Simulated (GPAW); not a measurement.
# GeSe (Fm-3m) in GPAW: further runs

One crystal, GeSe, is run at these levels: PBE; tasks: single point.

All numbers are computed with GPAW 26.7.0; they aren't measurements. Logs are shortened: lines on timing, memory, paths and dates and some standing lists are left out, and cuts for length are marked. The log counts tension as positive stress, the text compression.

**1. Starting point**

It takes space group Fm-3m (No. 225, cubic). Conventional cell: a = 5.617 Å, b = 5.617 Å, c = 5.617 Å, α = 90.00°, β = 90.00°, γ = 90.00°. Se (site symmetry m-3m) is surrounded by 6 Ge at 2.81 Å. Ge (site symmetry m-3m) has 6 Se at 2.81 Å as nearest neighbours.

Measurements of this composition are mostly on another form, of space group No. 62.

**2. Single point, PBE**

File run.py:

```python
from ase import Atoms
from ase.dft.bandgap import bandgap
from ase.io import write
from ase.units import GPa
from gpaw import GPAW, PW

atoms = Atoms(['Se', 'Ge'],
              cell=[[0.0, 2.8084536552, 2.8084536552],
                    [2.8084536552, 0.0, 2.8084536552],
                    [2.8084536552, 2.8084536552, 0.0]],
              scaled_positions=[[0.5, 0.5, 0.5],
                                [0.0, 0.0, 0.0]],
              pbc=True)

calc = GPAW(mode=PW(450),
            xc='PBE',
            kpts={'size': (7, 7, 7), 'gamma': True},
            occupations={'name': 'fermi-dirac', 'width': 0.05},
            nbands=13,
            maxiter=120,
            txt='gpaw.txt')
atoms.calc = calc
energy = atoms.get_potential_energy()
forces = atoms.get_forces()
stress = atoms.get_stress()
calc.write('gs.gpw')
write('result.traj', atoms)
print(f'Energy: {energy:.6f} eV')
print('Forces (eV/A):')
print(forces.round(4))
print('Stress (GPa):', (stress / GPa).round(3))
print('Fermi level:', round(calc.get_fermi_level(), 4), 'eV')
print(f'Gap: {bandgap(calc)[0]:.4f} eV, direct: {bandgap(calc, direct=True)[0]:.4f} eV')
```

Potentials or basis: GPAW PAW data sets (gpaw-data 1.2.1), pw.

Launch:

```bash
> OMP_NUM_THREADS=1 python run.py
```

gpaw.txt:

```text
__  _  _
 | _ |_)|_||  |
 |__||  | ||/\| - 26.7.0

Input parameters:
  mode=PW(ecut=450.00000000000006),
  kpts=MonkhorstPack(size=(7, 7, 7), gamma=True),
  maxiter=120,
  nbands=13,
  occupations=Occupations(name='fermi-dirac', width=0.05),
  xc=XC(name='PBE')

Diagonalizing LCAO Hamiltonian
Converting LCAO to pw mode

                Se

       Ge

Atoms  # Å, Bohr magnetons
|   | symbol |        x |        y |        z |    initial magnetic moments |
|---|--------|----------|----------|----------|-----------------------------|
| 0 |     Se | 2.808454 | 2.808454 | 2.808454 | ( 0.0000,  0.0000,  0.0000) |
| 1 |     Ge | 0.000000 | 0.000000 | 0.000000 | ( 0.0000,  0.0000,  0.0000) |

Unit cell  # Å
| periodic |        x |        y |        z |  lengths |    angles |
|----------|----------|----------|----------|----------|-----------|
|      yes | 0.000000 | 2.808454 | 2.808454 | 3.971753 | 60.000000 |
|      yes | 2.808454 | 0.000000 | 2.808454 | 3.971753 | 60.000000 |
|      yes | 2.808454 | 2.808454 | 0.000000 | 3.971753 | 60.000000 |

Number of symmetries: 48
Symmetry operations  # r_c * U_cc + t_c -> r_c
|    | kind |            matrix            |
|----|------|------------------------------|
|  0 |  σ   |  1, 0, 0,  1, 0,-1,  1,-1, 0 |
|  1 |  C2  |  1, 0, 0,  1,-1, 0,  1, 0,-1 |
|  2 |  E   |  1, 0, 0,  0, 1, 0,  0, 0, 1 |
|  3 |  σ   |  1, 0, 0,  0, 0, 1,  0, 1, 0 |
|  4 |  C4  |  1, 0,-1,  1, 0, 0,  1,-1, 0 |
|  5 |  S6  |  1, 0,-1,  1,-1, 0,  1, 0, 0 |
|  6 |  σ   |  1, 0,-1,  0, 1,-1,  0, 0,-1 |
|  7 |  C3  |  1, 0,-1,  0, 0,-1,  0, 1,-1 |
|  8 |  S6  |  1,-1, 0,  1, 0, 0,  1, 0,-1 |
|  9 |  C4  |  1,-1, 0,  1, 0,-1,  1, 0, 0 |
| 10 |  C3  |  1,-1, 0,  0,-1, 1,  0,-1, 0 |
| 11 |  σ   |  1,-1, 0,  0,-1, 0,  0,-1, 1 |
| 12 |  σ   |  0, 1, 0,  1, 0, 0,  0, 0, 1 |
| 13 |  C4  |  0, 1, 0,  0, 1,-1, -1, 1, 0 |
| 14 |  C3  |  0, 1, 0,  0, 0, 1,  1, 0, 0 |
| 15 |  S6  |  0, 1, 0, -1, 1, 0,  0, 1,-1 |
| 16 |  C2  |  0, 1,-1,  1, 0,-1,  0, 0,-1 |
| 17 |  σ   |  0, 1,-1,  0, 1, 0, -1, 1, 0 |
| 18 |  S4  |  0, 1,-1,  0, 0,-1,  1, 0,-1 |
| 19 |  C4  |  0, 1,-1, -1, 1, 0,  0, 1, 0 |
| 20 |  C3  |  0, 0, 1,  1, 0, 0,  0, 1, 0 |
| 21 |  σ   |  0, 0, 1,  0, 1, 0,  1, 0, 0 |
| 22 |  S6  |  0, 0, 1,  0,-1, 1, -1, 0, 1 |
| 23 |  C4  |  0, 0, 1, -1, 0, 1,  0,-1, 1 |
| 24 |  S4  |  0, 0,-1,  1, 0,-1,  0, 1,-1 |
| 25 |  C3  |  0, 0,-1,  0, 1,-1,  1, 0,-1 |
| 26 |  C2  |  0, 0,-1,  0,-1, 0, -1, 0, 0 |
| 27 |  S6  |  0, 0,-1, -1, 0, 0,  0,-1, 0 |
| 28 |  S4  |  0,-1, 1,  1,-1, 0,  0,-1, 0 |
| 29 |  C4  |  0,-1, 1,  0, 0, 1, -1, 0, 1 |
| 30 |  C2  |  0,-1, 1,  0,-1, 0,  1,-1, 0 |
| 31 |  σ   |  0,-1, 1, -1, 0, 1,  0, 0, 1 |
| 32 |  C3  |  0,-1, 0,  1,-1, 0,  0,-1, 1 |
| 33 |  S6  |  0,-1, 0,  0, 0,-1, -1, 0, 0 |
| 34 |  S4  |  0,-1, 0,  0,-1, 1,  1,-1, 0 |
| 35 |  C2  |  0,-1, 0, -1, 0, 0,  0, 0,-1 |
| 36 |  C2  | -1, 1, 0,  0, 1, 0,  0, 1,-1 |
| 37 |  S6  | -1, 1, 0,  0, 1,-1,  0, 1, 0 |
| 38 |  S4  | -1, 1, 0, -1, 0, 1, -1, 0, 0 |
| 39 |  C3  | -1, 1, 0, -1, 0, 0, -1, 0, 1 |
| 40 |  S6  | -1, 0, 1,  0, 0, 1,  0,-1, 1 |
| 41 |  C2  | -1, 0, 1,  0,-1, 1,  0, 0, 1 |
| 42 |  C3  | -1, 0, 1, -1, 1, 0, -1, 0, 0 |
| 43 |  S4  | -1, 0, 1, -1, 0, 0, -1, 1, 0 |
| 44 |  C2  | -1, 0, 0,  0, 0,-1,  0,-1, 0 |
| 45 |  i   | -1, 0, 0,  0,-1, 0,  0, 0,-1 |
| 46 |  σ   | -1, 0, 0, -1, 1, 0, -1, 0, 1 |
| 47 |  C2  | -1, 0, 0, -1, 0, 1, -1, 1, 0 |

BZ-sampling:
  Number of BZ points: 343
  Number of IBZ points: 20

  Monkhorst-Pack size: [7, 7, 7]
  Monkhorst-Pack shift: [0, 0, 0]

K-points  # in reciprocal-cell coordinates
|     |                                coordinates |     weight |
|-----|--------------------------------------------|------------|
|   0 | (  0.00000000,   0.00000000,   0.00000000) | 0.00291545 |
|   1 | (  0.14285714,   0.14285714,   0.00000000) | 0.01749271 |
|   2 | (  0.14285714,   0.14285714,   0.14285714) | 0.02332362 |
|   3 | (  0.28571429,   0.14285714,   0.14285714) | 0.03498542 |
|   4 | (  0.28571429,   0.28571429,   0.00000000) | 0.01749271 |
|   5 | (  0.28571429,   0.28571429,   0.14285714) | 0.06997085 |
|   6 | (  0.28571429,   0.28571429,   0.28571429) | 0.02332362 |
|   7 | (  0.42857143,  -0.28571429,  -0.28571429) | 0.03498542 |
|   8 | (  0.42857143,   0.28571429,  -0.42857143) | 0.13994169 |
|   9 | (  0.42857143,   0.28571429,  -0.28571429) | 0.06997085 |
| ... |                                            |            |
|  19 | (  0.42857143,   0.42857143,   0.42857143) | 0.02332362 |

Plane wave coefficients: 975
Cutoff: 450.00000000000006 eV

Spin-components: 1 (collinear spins)
Bands:           13
Projectors:      10
Spin-degeneracy: 2
Datatype:        complex128

Parallelization:
  kpt:    1
  domain: 1
  band:   1

Density:
  Valence electrons: 10.0
  Components: 1
  Grid points: [20 20 20]
  Charge: 0.0  # |e|

Potential:
  Grid points: [20 20 20]

species:
  Se:
    name:    Selenium
    Z:       34.0
    valence: 6
    core:    28
    charge:  0.0  # [|e|]
    compensation charges:
      type: gauss
      rc: 0.27  # [Å]
      lmax: 2
    cutoffs:
      filter: 1.77  # [Å]
      core: 2.67  # [Å]
    projectors
    | kind |    occ | energy [eV] | rcut [Å] |
    |------|--------|-------------|----------|
    |   4s |  2.000 |     -17.277 |    0.847 |
    |   4p |  4.000 |      -6.512 |    1.005 |
    |    s |        |       9.935 |    0.847 |
    |    p |        |      20.699 |    1.005 |
    |    d |        |       0.000 |    0.847 |

    Using partial waves for Se as LCAO basis

  Ge:
    name:    Germanium
    Z:       32.0
    valence: 4
    core:    28
    charge:  0.0  # [|e|]
    compensation charges:
      type: gauss
      rc: 0.32  # [Å]
      lmax: 2
    cutoffs:
      filter: 1.77  # [Å]
      core: 3.42  # [Å]
    projectors
    | kind |    occ | energy [eV] | rcut [Å] |
    |------|--------|-------------|----------|
    |   4s |  2.000 |     -11.726 |    1.005 |
    |   4p |  2.000 |      -3.896 |    1.005 |
    |    s |        |      15.485 |    1.005 |
    |    p |        |      23.315 |    1.005 |
    |    d |        |       0.000 |    1.005 |

    Using partial waves for Ge as LCAO basis

Reference energy: -123201.169983  # eV

eigensolver:
  PPCG
  Converge bands: occupied
  niter=2

density mixing:
  MSR1-Mixer
  Pratt-step length: 0.05
  Maximum mixing coefficient: 0.75
  Old densities: 10
  SVD Regularization: 0.005
  Good broyden scale: 1.0
  Trust region scale: 1.0
  Backstep threshold: 4.0
  History deletion threshold: 6.0
  Fourier metric: weight=20.0, sigma=0.015

occupation numbers:
  Fermi-Dirac:
    width: 0.0500  # eV

poisson solver:
  ecut: 3600.0000000000005  # eV

xc functional:
  name: PBE with 2 nearest neighbor stencil

convergence criteria:
- Maximum [total energy] change in last 3 cyles: 0.0005 eV / valence electron
- Maximum integral of absolute [dens]ity change: 0.0001 electrons / valence electron
- Maximum integral of absolute [eigenst]ate change: 4e-08 eV^2 / valence electron
maximum number of iterations: 120

SCF iterations
|iter     | |      energy | eigst |  dens |
|---------|-|-------------|-------|-------|
|iter:   1| |   -8.521684 | -0.63 |       |
|iter:   2| |   -8.502966 | -2.86 | -1.13 |
|iter:   3| |   -8.443075 | -2.69 | -1.18 |
|iter:   4| |   -8.444772 | -4.32 | -1.79 |
|iter:   5| |   -8.445138c| -4.80 | -2.17 |
|iter:   6| |   -8.445138c| -6.19 | -3.21 |
|iter:   7| |   -8.445138c| -7.57c| -3.96 |
|iter:   8| |   -8.445138c| -7.63c| -4.49c|

Converged in 8 steps
Energy contributions relative to reference atoms: (reference = -123201.169983)

Energy contributions:
  Kinetic:          12.687922
  Coulomb:         -12.735714
  Zero:             -0.050117
  External:          0.000000
  Xc:               -8.347222
  Entropy:          -0.000015
  Spinorbit:         0.000000
  ----------------------------
  Free energy:      -8.445145
  Extrapolated:     -8.445138

dipole moment: (-18.451679, -18.451679, -18.451679)  # |e|*Ang

Fermi level: 6.992
Eigenvalues  # (at kpt = [0.000, 0.000, 0.000])
| band index |      eig [eV] | occ [0-2] |
|------------|---------------|-----------|
|          0 |        -8.052 |     2.000 |
|          1 |         1.385 |     2.000 |
|          2 |         4.539 |     2.000 |
|          3 |         4.539 |     2.000 |
|          4 |         4.539 |     2.000 |
|          5 |        10.949 |     0.000 |
|          6 |        10.949 |     0.000 |
|          7 |        10.949 |     0.000 |
|          8 |        12.853 |     0.000 |
|          9 |        12.853 |     0.000 |
|         10 |        12.853 |     0.000 |
|         11 |        15.216 |     0.000 |
|         12 |        15.217 |     0.000 |

Gap: 0.831 eV
Transition (v -> c):
  (s=0, k=19, n=4, [0.43, 0.43, 0.43]) -> (s=0, k=19, n=5, [0.43, 0.43, 0.43])
No difference between direct/indirect transitions

Forces  # eV/Ang
|       x |        y |       z |
|---------|----------|---------|
| 0.00000 |  0.00000 | 0.00000 |  # Se   0
| 0.00000 | -0.00000 | 0.00000 |  # Ge   1

Stress tensor  # eV/Ang^3
|         x |         y |         z |
|-----------|-----------|-----------|
| -0.006758 |  0.000000 |  0.000000 |
|  0.000000 | -0.006758 |  0.000000 |
|  0.000000 |  0.000000 | -0.006758 |

# Writing to gs.gpw (mode='')
```

It took 4.3 s on 1 thread of Intel Xeon Platinum 8488C (Sapphire Rapids), shared host; peak memory 0.13 GiB.

What came out:

* Free energy: -8.4451 eV
* Pressure: 1.1 GPa

Caveat: the cutoff is short for stress and forces, so pressures can be off by a GPa or more; this odd mesh misses L, where the gap lies, so gap, dielectric constants and Born charges aren't listed.

**3. Single point, PBE**

Changes to run.py since step 2:

```diff
@@ -14,3 +14,3 @@
 
-calc = GPAW(mode=PW(450),
+calc = GPAW(mode=PW(500),
             xc='PBE',
```

Potentials or basis: GPAW PAW data sets (gpaw-data 1.2.1), pw.

Launch:

```bash
> OMP_NUM_THREADS=1 python run.py
```

Wall time 7.1 s (1 thread of Arm Neoverse V1, shared host); peak memory 0.13 GiB.

It converged, with:

```
Free energy : -8.4487 eV
Pressure    : 1.1 GPa
```

Levels at points of the mesh, in eV from the Fermi level:
| k point | band 2 | band 3 | band 4 | band 5 | band 6 | band 7 | band 8 | band 9 |
| --- | --- | --- | --- | --- | --- | --- | --- | --- |
| (0.00, 0.00, 0.00) | -5.61 | -2.45 | -2.45 | -2.45 | 3.96 | 3.96 | 3.96 | 5.86 |

Caveat: the cutoff is short for stress and forces, so pressures can be off by a GPa or more; this odd mesh misses L, where the gap lies, so gap, dielectric constants and Born charges aren't listed.
